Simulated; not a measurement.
# WN2: properties at the relaxed cell

Aim: for WN2, repeat the electronic structure at other levels of theory.

Method: DFT PBE, scalar-relativistic, plane waves, PAW.

2 further runs of the same task are left out: 1 that didn't finish, 1 set aside as unsound or not needed.

### 1 The system as given

It takes space group P6_3/mmc (No. 194, hexagonal). The conventional cell has a = 2.931 Å, b = 2.931 Å, c = 7.786 Å, α = 90.00°, β = 90.00°, γ = 120.00°. W (site symmetry -6m2) has 6 N at 2.10 Å as nearest neighbours. N (site symmetry 3m) is surrounded by 1 N at 1.41 Å.

As a file:

```cif
data_structure
_symmetry_space_group_name_H-M 'P6_3/mmc'
_symmetry_Int_Tables_number 194
_cell_length_a 2.9310
_cell_length_b 2.9310
_cell_length_c 7.7861
_cell_angle_alpha 90.000
_cell_angle_beta 90.000
_cell_angle_gamma 120.000
_cell_volume 57.93
loop_
_atom_site_label
_atom_site_type_symbol
_atom_site_symmetry_multiplicity
_atom_site_Wyckoff_symbol
_atom_site_fract_x
_atom_site_fract_y
_atom_site_fract_z
_atom_site_occupancy
W1 W 2 d 0.33333 0.66667 0.75000 1
N1 N 4 e 0.00000 0.00000 0.90965 1
```

It goes back to an entry of the Materials Project, which need not be the stable form.

This cell was relaxed beforehand with the same method: volume 9.65 Å³/atom, gap on the mesh 1.27 eV.

### 2 The same geometry with r2SCAN

input.yaml

```yaml
crystal:
  lattice:
    - [2.931002378, 0.0, 0.0]
    - [-1.465501189, 2.5383225179, 0.0]
    - [0.0, 0.0, 7.7860785287]
  atoms:
    - { symbol: W, position: [0.3333333333, 0.6666666667, 0.75] }
    - { symbol: W, position: [0.6666666667, 0.3333333333, 0.25] }
    - { symbol: "N", position: [0.0, 0.0, 0.9096526722] }
    - { symbol: "N", position: [0.0, 0.0, 0.0903473278] }
    - { symbol: "N", position: [0.0, 0.0, 0.4096526722] }
    - { symbol: "N", position: [0.0, 0.0, 0.5903473278] }
basis:
  ecutwfc: 500
kpoints:
  mp_grid: { grid: [12, 12, 4] }
  band_path:
    path:
      - [[0.0, 0.0, 0.0], [0.5, 0.0, 0.0], [0.33333333, 0.33333333, 0.0], [0.0, 0.0, 0.0], [0.0, 0.0, 0.5], [0.5, 0.0, 0.5], [0.33333333, 0.33333333, 0.5], [0.0, 0.0, 0.5]]
      - [[0.5, 0.0, 0.5], [0.5, 0.0, 0.0]]
      - [[0.33333333, 0.33333333, 0.5], [0.33333333, 0.33333333, 0.0]]
    npoints: 14
hamiltonian:
  xc: r2scan
scf:
  occupations: { method: gaussian, width: 0.02 }
  n_extra_bands: 15
output:
  forces: true
  stress: true
  eigenvalues: true
  populations: true
  dos: { projected: true, de: 0.02, nscf_kmesh: { grid: [18, 18, 6] } }
  bader: true
```

Launch:

```sh
> dft run input.yaml --threads 1 --pin off --max-ram 2560MiB --backend cpu --events-out ev --progress --plain --runs-dir out
```

Log:

```text
Warning: RAYON_NUM_THREADS=1 ignored (pool sized by the plan → 1); use --threads N
scf.n_extra_bands = 15 over 24 filled bands (N_el = 48.0): the run solves 39 bands
Engine: dft, x86_64-unknown-linux-gnu
Pseudopotentials: kind: paw
Pseudopotential: W, paw, valence charge 14, recommended cutoff 500 eV (meta_gga), W.paw
Pseudopotential: N, paw, valence charge 5, recommended cutoff 500 eV (meta_gga), N.paw
Functional definition: r2SCAN
  parameter k0 = 0.174
  parameter k1 = 0.065
  parameter a1 = 4.9479
  exchange = r2scan_x(k0 = k0, k1 = k1, a1 = a1)
  correlation = r2scan_c
Crystal: 6 atoms, lattice volume = 57.927 Å³
Basis set: ecut = 500 eV, 1457 PW (Γ), exchange–correlation on 96×96×240 points (64 copies of the dense FFT grid, shifted against one another)
Bands: 39, of which v1, the nominal top of the filled ones, is band 24 counted from 1 (23 counted from 0)
Symmetry: 24 space group operations
Space group: P63/mmc (ITA 194), of the structure as read, at distance tolerance 3.9e-5 Å
k-points: 57 of 576
Non-local potential: W, projectors of the file, l = 0: 3, l = 1: 2, l = 2: 2, l = 3: 1
Non-local potential: N, projectors of the file, l = 0: 2, l = 1: 2, l = 2: 1
PAW form: soft (Blöchl's): semilocal exchange-correlation on the pseudo side does not see the compensation charge
PAW frozen core: W, regenerated for the run's functional (the file was generated under x = pbe(κ = 0.804, μ = 0.2195149727645171), c = pbe(β = 0.06672455060314922))
PAW frozen core: N, regenerated for the run's functional (the file was generated under x = pbe(κ = 0.804, μ = 0.2195149727645171), c = pbe(β = 0.06672455060314922))
PAW one-centre angular grid: W, 590 points (default); XC on 160 Gauss nodes
PAW one-centre angular grid: N, 302 points (default); XC on 160 Gauss nodes
Initial density: superposition of atomic densities (neutral atoms: chi_scale 0, normalization atom), corrected by the library's trained network
Initial wavefunctions: pseudopotential atomic-orbital guess
Functional: x = r2scan, c = r2scan; τ floored in thin density (d = 2e-4 eV/Å³)
SCF iter   1: F=—  HF=-22335.794838 eV  |F-HF|=—  |Δ(HF+E_count)|=         —  Δρ=1.49e-2  dr2=6.71e-2  dr2_τ=5.65e-1  ethr=1.77e-3  ⟨swp⟩=6.0  Hψ=9843  notcnv=0  defer=168
preconditioner: auto → Resta (q_TF=auto, 2.644 Å⁻¹)  ε∞=4.1  [insulator: Δε(μ)=1.333 eV  Ē_g=15.625 eV  σ=0.020 eV  W_gap=1.00  n_scr=24 (ndim 8)  ℏωp=27.6 eV  f_vac=0.000  D(μ)=0.00/eV (n_scr^D=0)  ε∞_Penn≈4.1]
SCF iter   2: F=—  HF=-22336.005961 eV  |F-HF|=—  |Δ(HF+E_count)|=   2.11e-1  Δρ=8.70e-3  dr2=2.59e-2  dr2_τ=4.02e-3  ethr=1.40e-4  ⟨swp⟩=2.1  Hψ=3930  notcnv=0  defer=431
SCF iter   3: F=—  HF=-22336.009647 eV  |F-HF|=—  |Δ(HF+E_count)|=   3.69e-3  Δρ=4.77e-3  dr2=6.01e-3  dr2_τ=9.49e-4  ethr=5.39e-5  ⟨swp⟩=2.8  Hψ=3055  notcnv=0  defer=431
SCF iter   4: F=—  HF=-22336.011890 eV  |F-HF|=—  |Δ(HF+E_count)|=   2.24e-3  Δρ=9.28e-4  dr2=5.29e-4  dr2_τ=3.57e-5  ethr=1.25e-5  ⟨swp⟩=2.0  Hψ=2983  notcnv=0  defer=431
SCF iter   5: F=—  HF=-22336.011842 eV  |F-HF|=—  |Δ(HF+E_count)|=   4.84e-5  Δρ=1.04e-4  dr2=4.23e-6  dr2_τ=4.54e-7  ethr=1.10e-6  ⟨swp⟩=2.2  Hψ=2499  notcnv=0  defer=431
SCF iter   6: F=—  HF=-22336.011846 eV  |F-HF|=—  |Δ(HF+E_count)|=   3.81e-6  Δρ=1.28e-5  dr2=4.52e-8  dr2_τ=4.42e-8  ethr=2.08e-10  ⟨swp⟩=10.1  Hψ=12477  notcnv=0
SCF iter   7: F=-22336.011846 eV  HF=-22336.011846 eV  |F-HF|=1.73e-9  |Δ(HF+E_count)|=   3.07e-8  Δρ=3.16e-6  dr2=4.76e-9  dr2_τ=1.05e-9  ethr=9.43e-11  ⟨swp⟩=2.0  Hψ=6390  notcnv=0
SCF 1 converged in 7 iterations: F = -22336.011846 eV  dr2 = 4.76e-9
NSCF: frozen V_eff on 129 k-points
NSCF: frozen V_eff on 148 k-points
SCF converged after 7 iterations
Free energy (F): -22336.011846 eV
Harris-Foulkes:  -22336.011846 eV  (|F-HF|=1.73e-9)
Internal energy: -22336.011846 eV  (E = F + TS)
E sigma→0 (E₀):  -22336.011846 eV
Fermi energy:    17.850575 eV
--- Per-component energies (eV) ---
  E_band       = -224.425154
  E_kinetic    = 1432.052633
  E_local      = -2134.128218  (includes V_loc(G=0)·N_el)
  E_nonlocal   = 179.744542
  E_hartree    = 726.605943
  E_xc         = -736.346678
  E_vxc        = -857.376921  (∫ρ·V_xc dr)
  E_paw        = -17701.053193  (= ΣΔE_a)
  E_vpaw       = -344.054640  (= ΣTr[D̂ρ^β])
  E_aug_tail   = -0.000001  (compensation charges beyond the density's cutoff)
  E_vtau       = 46.125407  (kinetic-family band-sum trace: ∫τ·v_τ [+ j·A + Jᵃ·Aᵃ] dr)
  E_ewald      = -4101.592719
  E_core_change = -1.294156  (= ΣΔE_core)
  E_smearing   = -0.000000  (= −TS)
  E_closure    = -0.000000  (closes the sum)
  Σ components = -22336.011846   (vs F -22336.011846, Δ=0.00e0)
--- Forces (eV/Å), atoms counted from 1 ---
  atom   1  W      0.00000000     0.00000000     0.00000000
  atom   2  W      0.00000000    -0.00000000     0.00000000
  atom   3  N      0.00000000     0.00000000    -0.12318650
  atom   4  N      0.00000000    -0.00000000     0.12318650
  atom   5  N      0.00000000    -0.00000000    -0.12318650
  atom   6  N      0.00000000     0.00000000     0.12318650
  max |Σ_I F_I| component: 1.67e-16 eV/Å
--- Stress (GPa, compression-positive) ---
       -5.309227       0.000000       0.000000
        0.000000      -5.309227       0.000000
        0.000000       0.000000      -6.869846
  P = ⅓ Tr σ = -5.8294 GPa (-58.294 kbar)
--- Band table (eV; the first three rows and the last of 57) ---
  k-point 0: bands = ["-59.2975", "-59.2972", "-22.9039", "-22.8690", "-22.6618", "-22.6618", "-22.6617", "-22.6617", "-4.4877", "-3.4724", "0.7544", "4.6158", "5.8860", "10.9801", "10.9801", "11.3825", "12.0368", "12.0368", "12.8954", "12.8954", "14.0086", "15.1655", "15.1655", "16.3691", "18.8464", "18.8464", "20.3964", "20.3964", "21.1332", "21.6459", "21.6459", "22.2035", "22.2035", "22.7349", "24.1743", "26.2800", "26.8336", "32.3024", "32.7963"]
  k-point 1: bands = ["-59.2975", "-59.2973", "-22.8988", "-22.8741", "-22.6618", "-22.6618", "-22.6617", "-22.6617", "-4.3704", "-3.6663", "1.1610", "3.5255", "7.1014", "10.4701", "11.0666", "11.0666", "11.7210", "11.7210", "13.3505", "13.3505", "14.6965", "14.8447", "14.8447", "16.2029", "19.0955", "19.0955", "20.1602", "20.1602", "21.1931", "21.7686", "21.7686", "22.1280", "22.1790", "22.1790", "24.9130", "26.5388", "26.7721", "30.3624", "34.1547"]
  k-point 2: bands = ["-59.2974", "-59.2974", "-22.8865", "-22.8865", "-22.6618", "-22.6618", "-22.6618", "-22.6618", "-4.0536", "-4.0536", "2.1828", "2.1828", "8.8231", "8.8231", "11.3224", "11.3224", "11.3224", "11.3224", "14.1257", "14.1257", "14.1257", "14.1257", "15.6408", "15.6408", "19.6330", "19.6330", "19.6330", "19.6330", "21.4816", "21.4816", "22.0197", "22.0197", "22.0197", "22.0197", "25.8326", "25.8326", "28.2729", "28.2729", "35.0149"]
  k-point 56: bands = ["-59.2309", "-59.2309", "-23.2910", "-23.2910", "-23.1899", "-23.1899", "-22.6936", "-22.6936", "-3.0532", "-3.0532", "3.2706", "3.2706", "8.5934", "8.5934", "8.7456", "8.7456", "10.4022", "10.4022", "12.4538", "12.4538", "14.6962", "14.6962", "17.1441", "17.1441", "18.9191", "18.9191", "20.4833", "20.4833", "23.0909", "23.0909", "23.6633", "23.6633", "27.3795", "27.3795", "30.1134", "30.1134", "30.2202", "30.2202", "30.7355"]
--- Löwdin populations: 6 sites ---
  site symbol       q [e]
     0      W     13.0113
     1      W     13.0113
     2      N      5.4318
     3      N      5.4318
     4      N      5.4318
     5      N      5.4318
  spilling = 0.005213 (of n_electrons = 48.000000)
--- Bader charges: 6 sites ---
  site symbol  charge [e]  shift [e]
     0      W      1.8797     0.0008
     1      W      1.8797     0.0008
     2      N     -0.9399     0.0004
     3      N     -0.9399     0.0004
     4      N     -0.9399     0.0004
     5      N     -0.9399     0.0004
  estimated error of the sums over rays = 5.6e-4 e
```

Run time: 2.7 min. Hardware: 1 thread of Intel Xeon at 2.70GHz, shared host; peak memory 0.6 GiB.

Per atom:

| atom | Löwdin electrons | Bader charge (e) | Bader volume (Å³) |
| --- | --- | --- | --- |
| W1 | 13.01 | +1.88 | 11.1 |
| W2 | 13.01 | +1.88 | 11.1 |
| N3 | 5.43 | -0.94 | 8.9 |
| N4 | 5.43 | -0.94 | 8.9 |
| N5 | 5.43 | -0.94 | 8.9 |
| N6 | 5.43 | -0.94 | 8.9 |

The Löwdin counts miss 0.25 of the 48 electrons, which the atomic orbitals do not span, so they are no charges.

bands.tsv at the labelled points (eV, zero at the valence-band top; the bands nearest the gap):

```tsv
point	band 21	band 22	band 23	band 24	band 25	band 26	band 27	band 28
Γ	-3.14	-1.98	-1.98	-0.78	1.70	1.70	3.25	3.25
M	-2.78	-2.51	-1.35	-0.91	3.59	3.72	4.03	4.19
K	-2.84	-2.84	-0.49	-0.49	1.78	1.78	2.07	5.07
Γ	-3.14	-1.98	-1.98	-0.78	1.70	1.70	3.25	3.25
A	-3.02	-3.02	-1.50	-1.50	2.49	2.49	2.49	2.49
L	-2.15	-2.15	-1.46	-1.46	3.68	3.68	3.83	3.83
H	-2.45	-2.45	0.00	0.00	1.77	1.77	3.34	3.34
A	-3.02	-3.02	-1.50	-1.50	2.49	2.49	2.49	2.49
L	-2.15	-2.15	-1.46	-1.46	3.68	3.68	3.83	3.83
M	-2.78	-2.51	-1.35	-0.91	3.59	3.72	4.03	4.19
H	-2.45	-2.45	0.00	0.00	1.77	1.77	3.34	3.34
K	-2.84	-2.84	-0.49	-0.49	1.78	1.78	2.07	5.07
```

Highest filled and lowest empty level along the path:

```
distance (1/Å)  highest filled (eV)  lowest empty (eV)
          0.00                -0.78               1.70
          0.35                -1.31               1.84
          0.71                -1.27               2.26
          1.06                -1.12               3.30
          1.34                -0.94               3.42
          1.54                -1.01               2.45
          1.75                -0.62               1.69
          1.95                -0.49               1.78
          2.36                -1.04               1.48
          2.77                -1.86               2.42
          3.18                -0.99               1.74
          3.44                -0.79               1.72
          3.55                -0.90               1.89
          3.67                -1.13               2.17
          3.78                -1.50               2.49
          4.14                -1.55               2.67
          4.49                -1.31               2.66
          4.85                -1.39               3.30
          5.12                -1.31               3.41
          5.33                -0.75               2.68
          5.53                -0.25               2.04
          5.74                 0.00               1.77
          6.15                -0.93               2.23
          6.55                -1.53               2.70
          6.96                -1.54               2.55
          7.20                -1.43               3.66
          7.31                -1.36               3.61
          7.43                -1.10               3.59
          7.54                -0.92               3.59
          7.63                -0.02               1.77
          7.74                -0.19               1.78
          7.86                -0.40               1.78
          7.97                -0.49               1.78
```

Counts of states by energy window (eV from the valence-band top), total and by projection:

| from | to | total | W 5d | N 2s | N 2p |
| --- | --- | --- | --- | --- | --- |
| -8 | -7 | 3.33 | 0.66 | 0.11 | 2.45 |
| -7 | -6 | 2.57 | 0.53 | 0.04 | 1.94 |
| -6 | -5 | 2.62 | 0.58 | 0.02 | 1.93 |
| -5 | -4 | 1.60 | 0.54 | 0.03 | 0.89 |
| -4 | -3 | 1.89 | 0.76 | 0.03 | 1.05 |
| -3 | -2 | 4.15 | 1.81 | 0.11 | 2.11 |
| -2 | -1 | 2.89 | 1.90 | 0.05 | 0.87 |
| -1 | 0 | 0.94 | 0.52 | 0.01 | 0.38 |
| 0 | 1 | 0.00 | 0.00 | 0.00 | 0.00 |
| 1 | 2 | 0.53 | 0.35 | 0.05 | 0.11 |
| 2 | 3 | 3.38 | 2.20 | 0.20 | 0.84 |
| 3 | 4 | 3.16 | 2.36 | 0.20 | 0.51 |
| 4 | 5 | 3.71 | 2.31 | 0.43 | 0.79 |
| 5 | 6 | 2.95 | 1.61 | 0.34 | 0.79 |
| 6 | 7 | 2.29 | 1.00 | 0.13 | 0.88 |

A further 28 or so states lie below the table's range.

### 3 Seeking the band edges over the whole zone (r2SCAN)

input.yaml

```yaml
crystal:
  lattice:
    - [2.931002378, 0.0, 0.0]
    - [-1.465501189, 2.5383225179, 0.0]
    - [0.0, 0.0, 7.7860785287]
  atoms:
    - { symbol: W, position: [0.3333333333, 0.6666666667, 0.75] }
    - { symbol: W, position: [0.6666666667, 0.3333333333, 0.25] }
    - { symbol: "N", position: [0.0, 0.0, 0.9096526722] }
    - { symbol: "N", position: [0.0, 0.0, 0.0903473278] }
    - { symbol: "N", position: [0.0, 0.0, 0.4096526722] }
    - { symbol: "N", position: [0.0, 0.0, 0.5903473278] }
basis:
  ecutwfc: 500
kpoints:
  mp_grid: { grid: [12, 12, 4] }
  band_path: { path: [VBM, CBM], npoints: 2 }
hamiltonian:
  xc: r2scan
scf:
  occupations: { method: gaussian, width: 0.02 }
output:
  forces: false
  stress: false
  eigenvalues: true
checkpoint:
  read: start.run
  write: ck
  compress: false
  write_wavefunctions: false
  write_every: 100000
```

Launch:

```sh
> dft run input.yaml --threads 1 --pin off --max-ram 2560MiB --backend cpu --events-out ev --progress --plain --runs-dir out
```

Log, cut to the lines that bear on the results:

```text
Warning: RAYON_NUM_THREADS=1 ignored (pool sized by the plan → 1); use --threads N
[...]
[... 4 set-up lines as earlier in the session ...]
[...]
Crystal: 6 atoms, lattice volume = 57.927 Å³
[...]
NSCF: frozen V_eff on 6 k-points
NSCF: frozen V_eff on 10 k-points
NSCF: frozen V_eff on 8 k-points
NSCF: frozen V_eff on 16 k-points
NSCF: frozen V_eff on 3 k-points
NSCF: frozen V_eff on 7 k-points
NSCF: frozen V_eff on 7 k-points
NSCF: frozen V_eff on 7 k-points
NSCF: frozen V_eff on 5 k-points
NSCF: frozen V_eff on 2 k-points
NSCF: frozen V_eff on 3 k-points
SCF converged after 2 iterations
Free energy (F): -22336.011846 eV
[...]
E sigma→0 (E₀):  -22336.011846 eV
Fermi energy:    17.850579 eV
[...]
--- Band table (eV; the first three rows and the last of 57) ---
[...]
```

It took 20 s on 1 thread of Intel Xeon at 2.70GHz, shared host; peak memory 0.5 GiB.

start.run is the saved state of the run that this one goes on from.

### 4 Eigenvalues a small step from each edge (r2SCAN)

Edit input.yaml of step 3 so:

```diff
@@ -16,3 +16,2 @@
   mp_grid: { grid: [12, 12, 4] }
-  band_path: { path: [VBM, CBM], npoints: 2 }
 hamiltonian:
@@ -25,2 +24,35 @@
   eigenvalues: true
+  eigenstates:
+    kpoints:
+      - [0.333333, 0.333333, 0.5]
+      - [0.34266267, 0.328668165, 0.5]
+      - [0.32400333, 0.337997835, 0.5]
+      - [0.333333, 0.341412732, 0.5]
+      - [0.333333, 0.325253268, 0.5]
+      - [0.333333, 0.333333, 0.524783858]
+      - [0.333333, 0.333333, 0.475216142]
+      - [0.339930073, 0.335747696, 0.5]
+      - [0.326735927, 0.330918304, 0.5]
+      - [0.339930073, 0.330034463, 0.517524834]
+      - [0.326735927, 0.336631537, 0.482475166]
+      - [0.333333, 0.339046233, 0.517524834]
+      - [0.333333, 0.327619767, 0.482475166]
+      - [0.338719488, 0.335304591, 0.514308967]
+      - [0.327946512, 0.331361409, 0.485691033]
+      - [0.268229, 0.268229, 0.0]
+      - [0.27755867, 0.263564165, 0.0]
+      - [0.25889933, 0.272893835, 0.0]
+      - [0.268229, 0.276308732, 0.0]
+      - [0.268229, 0.260149268, 0.0]
+      - [0.268229, 0.268229, 0.024783858]
+      - [0.268229, 0.268229, -0.024783858]
+      - [0.274826073, 0.270643696, 0.0]
+      - [0.261631927, 0.265814304, 0.0]
+      - [0.274826073, 0.264930463, 0.017524834]
+      - [0.261631927, 0.271527537, -0.017524834]
+      - [0.268229, 0.273942233, 0.017524834]
+      - [0.268229, 0.262515767, -0.017524834]
+      - [0.273615488, 0.270200591, 0.014308967]
+      - [0.262842512, 0.266257409, -0.014308967]
+    e_range: [-2.866833, 2.866833]
 checkpoint:
```

Launch:

```sh
> dft run input.yaml --threads 1 --pin off --max-ram 2560MiB --backend cpu --events-out ev --progress --plain --runs-dir out
```

Log, cut to the lines that bear on the results:

```text
[...]
NSCF: frozen V_eff on 30 k-points
SCF converged after 2 iterations
Free energy (F): -22336.011846 eV
[...]
E sigma→0 (E₀):  -22336.011846 eV
Fermi energy:    17.850579 eV
[...]
--- Band table (eV; the first three rows and the last of 57) ---
[...]
```

Wall time 12 s (1 thread of Intel Xeon at 2.70GHz, shared host); peak memory 0.49 GiB.

The search puts the valence top at k = (0.333, 0.333, 0.500) and the conduction bottom at (0.268, 0.268, 0.000), 1.37 eV apart.

Effective masses from the curvature, by central differences over 0.02 1/Å, in electron masses along Cartesian directions (n/a: flat, of the wrong sign, or not an extremum):

| carrier | band | x | y | z | [110] | [101] | [011] | [111] |
| --- | --- | --- | --- | --- | --- | --- | --- | --- |
| hole | 24 | 0.49 | 0.49 | 0.52 | 0.49 | 0.53 | 0.53 | 0.53 |
| hole | 23 | 0.49 | 0.49 | 0.52 | 0.49 | 0.48 | 0.48 | 0.48 |
| electron | 25 | 0.34 | 0.44 | 0.45 | 0.49 | 0.39 | 0.45 | 0.48 |

Spin-orbit coupling is left out. With atoms this heavy it splits and remixes the bands at the edges, so these masses, of holes above all, would change.

(Continued in part 2 of 3.)
